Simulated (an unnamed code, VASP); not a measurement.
# Na (monovacancy in Na): VASP beside the unnamed code, part 2 of 2

Wanted: the spread between two codes on one cell, functional and k mesh. The unnamed-code run is a path of several images between two structures; VASP solves one of them, and the two are compared there.

VASP 6.6.1 and the unnamed code.

So far: Starting point; the unnamed code: path of images, PBE.

## (3) VASP: single point, PBE

Level of this step: PBE; plane waves and PAW (Na_pv) (VASP).

The same cell, functional, mesh and smearing now go to VASP, with its own data sets.

Lines of VASP's logs that name or quote its potential files are left out.

Input file INCAR:

```
SYSTEM = Na
PREC = Accurate
ENCUT = 400
EDIFF = 1E-06
NELM = 120
ISMEAR = 1
SIGMA = 0.1
LREAL = Auto
ALGO = Normal
GGA = PE
NBANDS = 224
LORBIT = 11
LWAVE = .FALSE.
LCHARG = .FALSE.
ISIF = 2
LASPH = .TRUE.
GGA_COMPAT = .FALSE.
KPAR = 8
```

Input file POSCAR:

```
Na
1.0
   12.5689635768      0.0000000000      0.0000000000
    0.0000000000     12.5689635768      0.0000000000
    0.0000000000      0.0000000000     12.5689635768
Na
53
Direct
    0.0033626480      0.0032642310      0.0033505547
    0.1781672758      0.1781593992      0.1782722168
    0.0022317671      0.0021942143      0.3342848417
    0.1759129929      0.1759284277      0.4941299227
    0.0021140963      0.0020537095      0.6632513452
    0.1679190163      0.1679204484      0.8313504877
    0.0022682857      0.3343073575      0.0021852239
    0.1760307432      0.4940202080      0.1760879476
    0.9938527151      0.3321592090      0.3321199059
    0.1539947974      0.5006259237      0.5006428702
    0.0002140192      0.3290977792      0.6677607862
    0.1671762343      0.5015608456      0.8294326685
    0.0022202308      0.6632874659      0.0021934187
    0.1680792523      0.8315000625      0.1680084429
    0.0002752017      0.6677963500      0.3289688903
    0.1671166431      0.8296201144      0.5015532077
    0.9983834785      0.6703785836      0.6702550253
    0.1697361908      0.8307317414      0.8307114534
    0.3343166662      0.0022689222      0.0022244475
    0.4940239473      0.1759916787      0.1760289133
    0.3321495821      0.9939512912      0.3321649374
    0.5006528949      0.1540913846      0.5006313338
    0.3290975405      0.0002433773      0.6677560921
    0.5015332379      0.1672047967      0.8295168441
    0.3320670773      0.3321304079      0.9938754696
    0.5006012597      0.5005612405      0.1540185862
    0.3684404026      0.3685705644      0.3683885288
    0.3422752380      0.3422741242      0.6641751286
    0.5021445851      0.5021402092      0.8446679740
    0.3289745391      0.6677191758      0.0002403539
    0.5015478772      0.8295037961      0.1671114716
    0.3423587771      0.6640912712      0.3423595727
    0.5021523025      0.8446088602      0.5020619211
    0.3472081030      0.6515986740      0.6515776699
    0.4979138464      0.8307079527      0.8307946742
    0.6631755235      0.0021757562      0.0022075806
    0.8315018924      0.1679709697      0.1678963414
    0.6678101936      0.0003267573      0.3289812223
    0.8296629978      0.1671049476      0.5015540034
    0.6703231296      0.9984223838      0.6702775411
    0.8307559280      0.1696075406      0.8307626111
    0.6677407368      0.3289930769      0.0002601646
    0.8294667206      0.5015699156      0.1670790107
    0.6641436224      0.3422766701      0.3422872517
    0.8446156229      0.5021842065      0.5020996331
    0.6516569922      0.3471579795      0.6515882515
    0.8307266495      0.4979574459      0.8307919691
    0.6702192228      0.6702908278      0.9983853880
    0.8306630802      0.8306890171      0.1697444652
    0.6515448907      0.6514942103      0.3472265612
    0.8307155905      0.8306971324      0.4978374678
    0.6568634677      0.6568389629      0.6569213086
    0.8335671383      0.8336452672      0.8336126472
```

Input file KPOINTS:

```
Automatic mesh
0
Gamma
2 2 2
0 0 0
```

Potentials, in the order of the species: Na_pv (PBE family, release 64).

The run is started by

```console
> mpirun -np 8 vasp_std
```

Numbers of over 12 decimals in the logs are rounded to 6 here.

What it wrote:

```text
[banner, memory and clock lines left out]
running    8 mpi-ranks, on    1 nodes
[...]
|                                                                             |
|           W    W    AA    RRRRR   N    N  II  N    N   GGGG   !!!           |
|           W    W   A  A   R    R  NN   N  II  NN   N  G    G  !!!           |
|           W    W  A    A  R    R  N N  N  II  N N  N  G       !!!           |
|           W WW W  AAAAAA  RRRRR   N  N N  II  N  N N  G  GGG   !            |
|           WW  WW  A    A  R   R   N   NN  II  N   NN  G    G                |
|           W    W  A    A  R    R  N    N  II  N    N   GGGG   !!!           |
|                                                                             |
|     For optimal performance we recommend to set                             |
|       NCORE = 2 up to number-of-cores-per-socket                            |
|     NCORE specifies how many cores store one orbital (NPAR=cpu/NCORE).      |
|     This setting can greatly improve the performance of VASP for DFT.       |
|     The default, NCORE=1 might be grossly inefficient on modern             |
|     multi-core architectures or massively parallel machines. Do your        |
|     Unfortunately you need to use the default for GW and RPA                |
|     calculations (for HF NCORE is supported but not extensively tested      |
|     yet).                                                                   |
|                                                                             |

 LDA part: xc-table for (Slater+PW92), standard interpolation
 POSCAR, INCAR and KPOINTS ok, starting setup
[...]
entering main loop
       N       E                     dE             d eps       ncg     rms          rms(c)
DAV:   1     0.314456693873E+04    0.31446E+04   -0.17593E+05  4216   0.138E+03
DAV:   2     0.156123561213E+03   -0.29884E+04   -0.29474E+04  3584   0.427E+02
DAV:   3    -0.615624621501E+02   -0.21769E+03   -0.21163E+03  3968   0.146E+02
DAV:   4    -0.687941076904E+02   -0.72316E+01   -0.71251E+01  3832   0.234E+01
[...]
DAV:  11    -0.689226234701E+02   -0.29890E-05   -0.30827E-05  4200   0.291E-02    0.634E-03
DAV:  12    -0.689226251442E+02   -0.16741E-05   -0.37858E-06  2824   0.130E-02    0.129E-03
DAV:  13    -0.689226253681E+02   -0.22391E-06   -0.23419E-06  2448   0.103E-02
   1 F= -.68922625E+02 E0= -.68903603E+02  d E =-.570663E-01
```

OUTCAR, selected parts (step 3):

```text
  Total       -2.4826574     -2.4829177     -2.4802412     -0.0867576     -0.0867662     -0.0857875
  in kB       -2.0032215     -2.0034316     -2.0012719     -0.0700035     -0.0700104     -0.0692207
  external PRESSURE =      -2.0026417 kB  Pullay stress =       0.0000000 kB

 POSITION                                       TOTAL-FORCE (eV/Angst)
 -----------------------------------------------------------------------------------
      0.04227      0.04103      0.04211         0.001056      0.000979      0.001074
      2.23938      2.23928      2.24070        -0.003601     -0.003316     -0.004242
      0.02805      0.02758      4.20161        -0.001001     -0.000827     -0.000448
      2.21104      2.21124      6.21070        -0.005434     -0.005154      0.005713
      0.02657      0.02581      8.33638        -0.001787     -0.001560      0.000358
      2.11057      2.11059     10.44921        -0.000103     -0.000154      0.002908
      0.02851      4.20190      0.02747        -0.000630     -0.000051     -0.000648
      2.21252      6.20932      2.21324        -0.005794      0.006372     -0.006008
     12.49170      4.17490      4.17440         0.003325      0.002479      0.002422
      1.93555      6.29235      6.29256         0.008513      0.000885      0.000586
      0.00269      4.13642      8.39306         0.000626      0.001233     -0.000369
      2.10123      6.30410     10.42511         0.000158     -0.001064      0.000595
      0.02791      8.33684      0.02757        -0.001827      0.000279     -0.001868
      2.11258     10.45109      2.11169        -0.000494      0.002373     -0.000313
[...]
-----------------------------------------------------------------------------------
    total drift:                               -0.011717     -0.012567     -0.011626

  FREE ENERGIE OF THE ION-ELECTRON SYSTEM (eV)
  ---------------------------------------------------
  free  energy   TOTEN  =       -68.9226253681 eV

  energy  without entropy=      -68.8655590235  energy(sigma->0) =      -68.90360325

[... 3 further parts left out ...]
[key lines of the parts left out:]
E-fermi :   0.3252
```

The run ends at a pressure of -0.20 GPa, with forces up to 0.039 eV/Å.

## (4) Comparison

Known differences besides the potentials themselves: the data sets hold 477 valence electrons in the unnamed code (on its default PAW (the set named soft_2) files) and 371 in VASP; the cutoff is 420 eV in the unnamed code and 400 eV in VASP (PREC = Accurate, projectors in real space). Total energies have different zeros and are not compared.

The forces differ by 0.8 meV/Å r.m.s.; no other quantity is compared for this pair.

## (5) Results

```json
{
  "r.m.s. force difference (single point, PBE)": "0.8 meV/Å"
}
```

In words: The r.m.s. force difference is 0.8 meV/Å (single point, PBE), within the 12 meV/Å picked in this series as the mark of a large difference. The data sets hold unlike numbers of valence electrons (477 in the unnamed code and 371 in VASP), so part of the differences may come from the potentials. 1 further pair of this series is not shown here. Such differences can come from data sets, numerical settings and the points named under the comparisons, not from the functional's error against experiment.

[Lines on the potential files, build, host, timing and source positions are cut from VASP's logs without a mark.]

[Logs are printed without paths, hosts, clocks, repeated set-up lines and the standing remarks that a program may print on its own settings, such as how far it seeks lower states.]

[Hosts, paths, dates, database ids (printed as entryN), source tags and the programs' standing remarks are cut or masked in the printed files.]

[VASP runs that did not converge can be left out without a line of their own.]
